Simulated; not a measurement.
# CsCaF3: a vibration from a frozen displacement

These are results of DFT LDA, scalar-relativistic, plane waves, PAW, not measurements. Cutoff 420 eV, Γ-centred 6×6×6 k-points, Gaussian smearing of 0.05 eV. Spin–orbit coupling is left out, which matters for the heavy elements here. No spin polarisation. Energies are free energies at this smearing, counted from the undisturbed cell; pressure is positive in compression.

Zero of the scan (as given, not relaxed at this level; it stands at -4.1 GPa, and it needn't be the usual structure):

```
Cs Ca F
1.0
     4.52053    0.00000    0.00000
     0.00000    4.52053    0.00000
     0.00000    0.00000    4.52053
Cs Ca F
1 1 3
Direct
  0.00000 0.00000 0.00000
  0.50000 0.50000 0.50000
  0.00000 0.50000 0.50000
  0.50000 0.00000 0.50000
  0.50000 0.50000 0.00000
```

Every Cs atom is moved by x along the Cartesian unit vector (-0.577, -0.577, -0.577); the cell and all other atoms stay fixed. The cell's volume is 92.38 Å³; the moved atoms weigh 132.905 u together and the others 97.073 u. Some rows repeat others by symmetry and weren't run.

| x (Å) | ΔE (meV/cell) | total force on the moved atoms along the move (eV/Å) | pressure (GPa) |
| --- | --- | --- | --- |
| -0.1000 | 6.19 | 0.1254 | -4.0245 |
| -0.0875 | 4.73 | 0.1091 | -4.0392 |
| -0.0750 | 3.47 | 0.0930 | -4.0520 |
| -0.0625 | 2.40 | 0.0772 | -4.0627 |
| -0.0500 | 1.53 | 0.0615 | -4.0715 |
| -0.0375 | 0.86 | 0.0461 | -4.0783 |
| -0.0250 | 0.38 | 0.0307 | -4.0832 |
| -0.0125 | 0.10 | 0.0152 | -4.0861 |
| 0.0000 | 0.00 | 0.0000 | -4.0871 |
| 0.0125 | 0.10 | -0.0152 | -4.0861 |
| 0.0250 | 0.38 | -0.0307 | -4.0832 |
| 0.0375 | 0.86 | -0.0461 | -4.0783 |
| 0.0500 | 1.53 | -0.0615 | -4.0715 |
| 0.0625 | 2.40 | -0.0772 | -4.0627 |
| 0.0750 | 3.47 | -0.0930 | -4.0520 |
| 0.0875 | 4.73 | -0.1091 | -4.0392 |
| 0.1000 | 6.19 | -0.1254 | -4.0245 |

What frequency belongs to this motion?

The force constant is k = −dF/dx = 1.219 eV/Å², from the parabola through x = -0.0125, 0 and 0.0125. In every cell the moved atoms swing against the rest, so the mass is μ = m₁m₂/(m₁ + m₂) = 56.099 u, and ν̃ = 521.5 cm⁻¹ × √(|k|/μ) = 77 cm⁻¹, at this cell's pressure of -4.1 GPa. The pattern needn't be a normal mode: ν̃² is then a weighted mean of the squared nonzero frequencies at the zone centre of this cell, taken without macroscopic field, so it lies between the lowest and the highest of them.

How far does the harmonic law reach?

At x = -0.100 Å, kx²/2 = 6.10 meV against the computed 6.19 meV (+1.6 %): the well is still close to harmonic there.

Many cubic perovskites lower their energy by tilts or polar distortions; a scan of this one displacement doesn't rule them out.

Run times: 9 of the runs behind this (LDA single point; inputs of 5 atoms) needed 2.3 to 5.3 s of wall time each (median 5 s), on one thread (processor not recorded). The program was a development build.
